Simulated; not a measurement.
## Ti on an In site in In2O3, calculated

Computed with a plane-wave PAW code (scalar-relativistic, PAW set soft_2): PBE, collinear spin where a state has unpaired electrons to hold, 420 eV cutoff, k-mesh 2×2×2 shifted by half a step.

The relaxed host crystal (Kohn–Sham gap 0.96 eV over the whole zone):

```
In O
1.0
     2.78762    1.60943    4.91903
    -2.78762    1.60943    4.91903
     0.00000   -3.21886    4.91903
In O
4 6
Cartesian
  0.0000 0.0000 9.4858
  0.0000 0.0000 12.6498
  0.0000 0.0000 5.2713
  0.0000 0.0000 2.1073
  -1.9609 -0.1775 6.1488
  0.8267 1.7869 6.1488
  1.1342 -1.6094 6.1488
  1.9609 0.1775 8.6083
  -1.1342 1.6094 8.6083
  -0.8267 -1.7869 8.6083
```

Supercell of 40 atoms, rows of the matrix [[-1,1,1],[1,-1,1],[1,1,-1]] times the cell vectors; Ti on an In site at (0.643, 0.643, 0.643) in fractions of the cell above. Atoms are relaxed at the host's cell; charged cells sit in a uniform background.

Distances from the Ti atom (Å), by shell of the perfect crystal:

| shell | perfect crystal | charge +1 | charge 0 |
| --- | --- | --- | --- |
| 3 O | 2.16 | 1.90 | 1.89 |
| 3 O | 2.29 | 2.20 | 2.20 |
| 1 In | 3.16 | 3.18 | 3.18 |
| 3 In | 3.30 | 3.29 | 3.29 |

| charge | moment of the cell (μB) | moment on Ti (μB) | gap of the cell on the mesh (eV) | carriers |
| --- | --- | --- | --- | --- |
| +1 | 0.00 | 0.00 | 2.41 | none in the bands |
| 0 | 0.00 | 0.00 | 0.00 | in a band of the host or near its edge |

On this mesh the host's own supercell has a gap of 2.39 eV.

At charge 0 a carrier lies in a band of the host or at its edge (levels aligned by the semicore states), so it isn't shown to be bound to the defect (semilocal functionals spread carriers too far and can miss a bound one), and no level is taken from that state.

No formation energy is given for the neutral state, since the neutral cell holds a carrier in a band.

No transition between neighbouring charges can be given. At the conduction band bottom the charges +1 and 0 tie once band filling is counted. Lowest charge for a Fermi level at the valence band top: +1, at mid gap: +1 (among the charges +1, 0). With the Fermi level at the valence band top the state +1 costs -5.82 eV, and -5.34 eV with the Fermi level at mid gap, which lies 0.48 eV above the valence band top; atoms are taken from and to the elements' standard states, where compounds of them would form first, so a negative cost isn't reached.

Relaxed cell at charge +1:

```
In2O3 Ti_In charge 1
1.0
    -5.5752   -3.2189    4.9190
     5.5752   -3.2189    4.9190
     0.0000    6.4377    4.9190
Ti In O
1 15 24
Direct
  0.6436 0.6436 0.6436
  0.1424 0.1433 0.6417
  0.1433 0.6417 0.1424
  0.6417 0.1424 0.1433
  0.8589 0.8589 0.8589
  0.3580 0.3593 0.8539
  0.3593 0.8539 0.3580
  0.8539 0.3580 0.3593
  0.3575 0.3575 0.3575
  0.8575 0.8575 0.3587
  0.8575 0.3587 0.8575
  0.3587 0.8575 0.8575
  0.1431 0.1431 0.1431
  0.6396 0.6451 0.1352
  0.6451 0.1352 0.6396
  0.1352 0.6396 0.6451
  0.6015 0.2478 0.3992
  0.1036 0.7484 0.4016
  0.1016 0.2498 0.8970
  0.6046 0.7489 0.8878
  0.2478 0.3992 0.6015
  0.7489 0.8878 0.6046
  0.7484 0.4016 0.1036
  0.2498 0.8970 0.1016
  0.3992 0.6015 0.2478
  0.8970 0.1016 0.2498
  0.8878 0.6046 0.7489
  0.4016 0.1036 0.7484
  0.4296 0.7380 0.6002
  0.8946 0.2482 0.6035
  0.8953 0.7468 0.1062
  0.3988 0.2526 0.0991
  0.6002 0.4296 0.7380
  0.1062 0.8953 0.7468
  0.0991 0.3988 0.2526
  0.6035 0.8946 0.2482
  0.7380 0.6002 0.4296
  0.2526 0.0991 0.3988
  0.2482 0.6035 0.8946
  0.7468 0.1062 0.8953
```

Caveats: at charge 0: net starting moment lost, the odd electron ends without a moment, so a state with one unpaired electron may lie lower; semilocal functionals make gaps too small, which shifts levels too; small supercell, so energies and levels can be off by tenths of an eV; the atoms kept the symmetry of the start, so a distorted state could lie lower; the program doubts the potential alignment, as is usual in cells this small.

Time and hardware: 6 of the runs behind this needed 4 s to 3.8 min of wall time each (median 30 s), on 8 threads of Arm Neoverse V1. Among them: PBE single point (40 atoms), 4 s; PBE cell relaxation (10 atoms), 18 s; PBE relaxation (2 runs, 40 atoms), 42 s to 3.8 min each; PBE phonon run, 3 min. Launch command: `dft run input.yaml --threads 8 --pin off --max-ram 16384MiB --backend cpu --events-out ev --progress --plain --runs-dir out`. The times give a sense of scale, and aren't a controlled comparison. The machines were shared with other jobs. The program was a development build.
